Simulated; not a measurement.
**LiPN2, settings compared**

Run with:

```bash
dft run input.yaml --threads 1 --pin off --max-ram 2560MiB --backend cpu --events-out ev --progress --plain --runs-dir out
```

The input file (plane waves):

```yaml
crystal:
  lattice:
    - [0.0, 4.533268, 0.0]
    - [4.533268, 0.0, 0.0]
    - [2.266634, 2.266634, -3.526535]
  atoms:
    - { symbol: "N", position: [0.375, 0.2949, 0.75] }
    - { symbol: "N", position: [0.7051, 0.125, 0.25] }
    - { symbol: "N", position: [0.875, 0.9551, 0.75] }
    - { symbol: "N", position: [0.0449, 0.625, 0.25] }
    - { symbol: P, position: [0.0, 0.0, 0.0] }
    - { symbol: P, position: [0.75, 0.25, 0.5] }
    - { symbol: Li, position: [0.5, 0.5, 0.0] }
    - { symbol: Li, position: [0.25, 0.75, 0.5] }
  symmetry: { tolerance: 0.0003 }
kpoints:
  mp_grid: { grid: [5, 5, 5], shift: [0, 0, 0] }
magnetization:
  spin_polarized: false
scf:
  occupations: { method: fermi_dirac }
hamiltonian:
  pseudopotentials: { kind: paw }
  xc: lda
total_charge: 1
basis:
  ecutwfc: 420
output:
  forces: true
  stress: true
  eigenvalues: true
```

Origin of the cell: a database entry, scaled a little.

The smearing width isn't typed, so it takes its default of 0.1 eV.

Output of this run (shortened):

```
SCF iter   1: F=—  HF=-3365.238250 eV  Δρ=2.21e-2  dr2=2.07e-1  defer=3
SCF iter   2: F=—  HF=-3365.182055 eV  Δρ=1.21e-2  dr2=7.40e-2  defer=34
SCF iter   3: F=—  HF=-3365.153629 eV  Δρ=1.56e-3  dr2=1.69e-3  defer=34
SCF iter   4: F=—  HF=-3365.153302 eV  Δρ=4.41e-4  dr2=1.65e-4  defer=34
SCF iter   5: F=—  HF=-3365.153298 eV  Δρ=1.08e-4  dr2=6.78e-6  defer=34
SCF iter   6: F=—  HF=-3365.153296 eV  Δρ=2.60e-5  dr2=7.95e-7  defer=44
SCF iter   7: F=-3365.153296 eV  HF=-3365.153296 eV  Δρ=6.84e-6  dr2=7.15e-8
SCF 1 converged in 7 iterations: F = -3365.153296 eV  dr2 = 7.15e-8
SCF converged after 7 iterations
Free energy (F): -3365.153296 eV
Harris-Foulkes:  -3365.153296 eV  (|F-HF|=3.59e-8)
Internal energy: -3365.007212 eV  (E = F + TS)
E sigma→0 (E₀):  -3365.080254 eV
Entropy (-TS):   -0.146083 eV (-18.260 meV/atom)
Fermi energy:    6.325187 eV
--- Per-component energies (eV) ---
  E_band       = -149.762649
  E_kinetic    = 722.511867
  E_local      = -1212.344719  (includes V_loc(G=0)·N_el)
  E_nonlocal   = 186.172845
  E_hartree    = 362.532024
  E_xc         = -378.985685
  E_vxc        = -450.385596  (∫ρ·V_xc dr)
  E_paw        = -1590.104523  (= ΣΔE_a)
  E_vpaw       = -120.779112  (= ΣTr[D̂ρ^β])
  E_aug_tail   = 0.000443  (compensation charges beyond the density's cutoff)
  E_ewald      = -1455.344344
  E_core_change = 0.554879  (= ΣΔE_core)
  E_smearing   = -0.146083  (= −TS)
  E_deformation_potential = 17.295608  (in the stress; not in F)
  Σ components = -3365.153296   (vs F -3365.153296, Δ=0.00e0)
--- Forces (eV/Å), atoms counted from 1 ---
  atom   1  N     -0.018167     0.000000     0.000000
[… 2 lines left out …]
  atom   4  N      0.000000    -0.018167     0.000000
  atom   5  P      0.000000     0.000000     0.000000
  atom   6  P      0.000000    -0.000000     0.000000
  atom   7  Li    -0.000000     0.000000     0.000000
  atom   8  Li    -0.000000    -0.000000     0.000000
  max |Σ_I F_I| component: 3.56e-17 eV/Å
--- Stress (GPa, compression-positive) ---
       13.884827       0.000000       0.000000
        0.000000      13.884827       0.000000
        0.000000       0.000000      15.222483
  P = ⅓ Tr σ = 14.3307 GPa (143.307 kbar)
```

The same input was run again with these changes:

1. `scf.algorithm` default → direct_min
2. `kpoints.mp_grid.grid` [5, 5, 5] → [4, 4, 4]; `basis.ecutwfc` 420 → "18.4 Ry"
3. `scf.occupations.method` fermi_dirac → gaussian; `scf.occupations.width` default → 0.025; `scf.initial_density.chi_scale` default → 0.3
4. `hamiltonian.xc` lda → r2scan

```
 run        end  SCF iterations  P (GPa)  max force component (eV/Å)  moment (μB)  ΔE(σ→0) (meV/atom)
base  converged               7        –                       0.018            –                   0
   1  converged               5        –                       0.018            –                0.00
   2  converged               7        –                       0.524            –              603.92
   3  converged               7        –                       0.006            –                0.95
   4  converged               8        –                       0.034            –                   –
```

Energies are compared only where functional, datasets, charge and starting cell are the same.

Not properties of the system: run 2 (too coarse or loose: `kpoints.mp_grid.grid` = [4, 4, 4], `basis.ecutwfc` = "18.4 Ry").

Caveats of the base run: charged cell with a uniform background, whose pressure depends on convention; no moments, though an odd count or open d shells may carry them; the k mesh is coarse if the cell is a metal.

Run 2: the cutoff lies below the datasets' advice.
Run 4: the cutoff lies below the datasets' advice.

Time of the base run: 4.3 s on 1 thread of Arm Neoverse V1 (shared host), peak memory 0.29 GiB, from the program's own first density.
